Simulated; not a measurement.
All numbers below come from an electronic-structure code, DFT PBE, scalar-relativistic, plane waves, PAW. Settings: cutoff 420 eV, Γ-centred meshes no coarser than 0.19 Å⁻¹ for metals and 0.3 Å⁻¹ for insulators (2π included), Gaussian smearing.

All energies are static (0 K, no zero-point motion). The comparison covers the computed candidates alone. For metals, differences of a few meV/atom aren't resolved. No run is spin-polarised.

25 distinct structures were compared, and only named types are asked about.

Task: Which is lower for Zn, the samarium (9R) or the fcc structure, and by how much?

Result: The samarium (9R) structure, by 20 meV/atom. It takes 15.4 Å³/atom against 15.2.

Task: Which is lower for Zn, the beta-tungsten (A15) or the hcp structure, and by how much?

Result: The hcp structure, by 35 meV/atom. It takes 15.3 Å³/atom against 15.3.

Task: Which is lower for Zn, the dhcp or the hcp structure, and by how much?

Result: The hcp structure, by 9 meV/atom. It takes 15.3 Å³/atom against 15.4.

Run times: 50 of the runs behind this (PBE cell relaxation) took 0.82 s to 14 min of wall time each (median 69 s), on 1 to 4 threads of various AMD EPYC, Arm Neoverse and Intel Xeon processors (where recorded). Some hosts were shared with other jobs. The program was a development build.
